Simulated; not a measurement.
All numbers below come from an electronic-structure code, DFT r2SCAN, scalar-relativistic, plane waves, PAW. All cells share a 500 eV cutoff and Γ-centred k meshes spaced at most 0.3 Å⁻¹ (0.19 for metals, 2π included).

Temperature and zero-point effects are left out. Larger cells and other orderings weren't all tried, so the list isn't exhaustive. The k mesh leaves about 4 meV/atom of noise in metals. No run is spin-polarised.

15 distinct structures were compared, and 3 of them are shown here.

(1) Which of these relaxed structures of Li is the lowest in energy?
A.

Space group Im-3m (No. 229). a = 3.477 Å, b = 3.477 Å, c = 3.477 Å, α = 90.00°, β = 90.00°, γ = 90.00°
```tsv
atom	site	symmetry	x	y	z
Li	2a	m-3m	0.0000	0.0000	0.0000
```

B.

Space group R-3m:H (No. 166). a = 5.899 Å, b = 5.899 Å, c = 29.653 Å, α = 90.00°, β = 90.00°, γ = 120.00°
```json
{"atom": "Li", "site": "18h", "symmetry": ".m", "x": "0.1672", "y": "0.8328", "z": "0.8805"}
{"atom": "Li", "site": "18h", "symmetry": ".m", "x": "0.5023", "y": "0.4977", "z": "0.7058"}
```

C.

Space group Pm-3n (No. 223). a = 5.519 Å, b = 5.519 Å, c = 5.519 Å, α = 90.00°, β = 90.00°, γ = 90.00°
| atom | site | symmetry | x | y | z |
| --- | --- | --- | --- | --- | --- |
| Li | 2a | m-3. | 0.5000 | 0.5000 | 0.5000 |
| Li | 6c | -4m.2 | 0.2500 | 0.0000 | 0.5000 |

Results:

(1) A. The Im-3m (No. 229) one; the nearest of the others lies 16 meV/atom higher.

Timing: 28 of the runs behind this (r2SCAN cell relaxation) took 1 s to 8.7 min of wall time each (median 34 s), on 1 to 4 threads of various AMD EPYC, Arm Neoverse and Intel Xeon processors (where recorded). Some hosts were shared with other jobs. The program was a development build.
